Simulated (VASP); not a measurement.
Input of a VASP 6.6.1 run:

Contents of POSCAR:

```
GaSe
1.0
    1.8870902652      1.0895120726      8.7046986292
   -1.8870902652      1.0895120726      8.7046986292
    0.0000000000     -2.1790241452      8.7046986292
Se Ga
2 2
Direct
    0.5759746700      0.5759746700      0.5759746700
    0.7576723700      0.7576723700      0.7576723700
    0.9535395200      0.9535395200      0.9535395200
    0.0468134400      0.0468134400      0.0468134400
```

The input INCAR.step1:

```
ALGO = Normal ; EDIFF = 1E-6
ENCUT = 520 ; ISIF = 2
ISMEAR = 0 ; LASPH = T
LCHARG = T ; LREAL = F
LWAVE = F ; NBANDS = 27
NELM = 100 ; PREC = Accurate
SIGMA = 0.02
```

File KPOINTS.step1:

```
k-points
0
Gamma
  8 8 8
```

File INCAR.step2:

```
ALGO = Normal ; EDIFF = 1E-6
ENCUT = 520 ; ICHARG = 11
ISIF = 2 ; ISMEAR = 0
LASPH = T ; LCHARG = F
LREAL = F ; LWAVE = F
NBANDS = 27 ; NELM = 100
PREC = Accurate ; SIGMA = 0.05
```

The input KPOINTS.step2:

```
path GLB1,BZGX,QFP1Z,LP
15
line-mode
reciprocal
 0.0000000000  0.0000000000  0.0000000000  G
 0.5000000000  0.0000000000  0.0000000000  L

 0.5000000000  0.0000000000  0.0000000000  L
 0.5000000000  0.1771106304 -0.1771106304  B1

 0.8228893696  0.5000000000  0.1771106304  B
 0.5000000000  0.5000000000  0.5000000000  Z

 0.5000000000  0.5000000000  0.5000000000  Z
 0.0000000000  0.0000000000  0.0000000000  G

 0.0000000000  0.0000000000  0.0000000000  G
 0.3385553152  0.0000000000 -0.3385553152  X

 0.6614446848  0.3385553152  0.0000000000  Q
 0.5000000000  0.5000000000  0.0000000000  F

 0.5000000000  0.5000000000  0.0000000000  F
 0.6614446848  0.6614446848  0.1771106304  P1

 0.6614446848  0.6614446848  0.1771106304  P1
 0.5000000000  0.5000000000  0.5000000000  Z

 0.5000000000  0.0000000000  0.0000000000  L
 0.8228893696  0.3385553152  0.3385553152  P
```

Potentials or basis: VASP PAW LDA potentials, release 64 (Se, Ga_d).

The run is started by

```sh
$ cat potpaw_LDA.64/Se/POTCAR potpaw_LDA.64/Ga_d/POTCAR > POTCAR
$ cp INCAR.step1 INCAR
$ cp KPOINTS.step1 KPOINTS
$ mpirun -np 1 vasp_std > vasp.out
$ cp INCAR.step2 INCAR
$ cp KPOINTS.step2 KPOINTS
$ mpirun -np 1 vasp_std > vasp.out
```

Q: Predict the band gap along the path.

A: 1.11 eV, indirect (least direct gap 1.12 eV).

Q: What does it give for the band gap on the k mesh?

A: 1.12 eV, direct.

Levels at the corners of the path, in eV from the valence-band top:
```tsv
point	band 16	band 17	band 18	band 19	band 20	band 21	band 22	band 23
Γ	-1.03	-0.97	-0.92	-0.92	1.74	2.37	4.25	4.25
L	-2.37	-2.15	-2.07	-1.75	1.63	1.93	4.00	4.05
L	-2.37	-2.15	-2.07	-1.75	1.63	1.93	4.00	4.05
B1	-3.93	-2.53	-2.00	-1.82	2.10	2.90	4.25	5.09
B	-3.93	-2.53	-2.00	-1.82	2.10	2.90	4.25	5.09
Z	-1.06	-0.90	-0.90	-0.01	1.11	2.36	4.23	4.23
Z	-1.06	-0.90	-0.90	-0.01	1.11	2.36	4.23	4.23
Γ	-1.03	-0.97	-0.92	-0.92	1.74	2.37	4.25	4.25
Γ	-1.03	-0.97	-0.92	-0.92	1.74	2.37	4.25	4.25
X	-3.94	-2.54	-2.00	-1.80	2.10	2.89	4.25	5.07
Q	-3.94	-2.54	-2.00	-1.80	2.10	2.89	4.25	5.07
F	-2.41	-2.23	-2.10	-1.66	1.57	1.96	3.76	4.06
F	-2.41	-2.23	-2.10	-1.66	1.57	1.96	3.76	4.06
P1	-2.40	-2.20	-2.11	-1.69	1.66	1.90	3.79	4.11
P1	-2.40	-2.20	-2.11	-1.69	1.66	1.90	3.79	4.11
Z	-1.06	-0.90	-0.90	-0.01	1.11	2.36	4.23	4.23
L	-2.37	-2.15	-2.07	-1.75	1.63	1.93	4.00	4.05
P	-2.40	-2.20	-2.11	-1.69	1.66	1.90	3.79	4.11
```

Caveat: the log is that of the step along the path at fixed density, whose energy, stress, charges and moments have no meaning.

Cost: the LDA band structure behind this (4 atoms in its input) needed 14 min (wall time) on one MPI rank of Intel Xeon 6975P-C (Granite Rapids). The host was shared with other jobs.
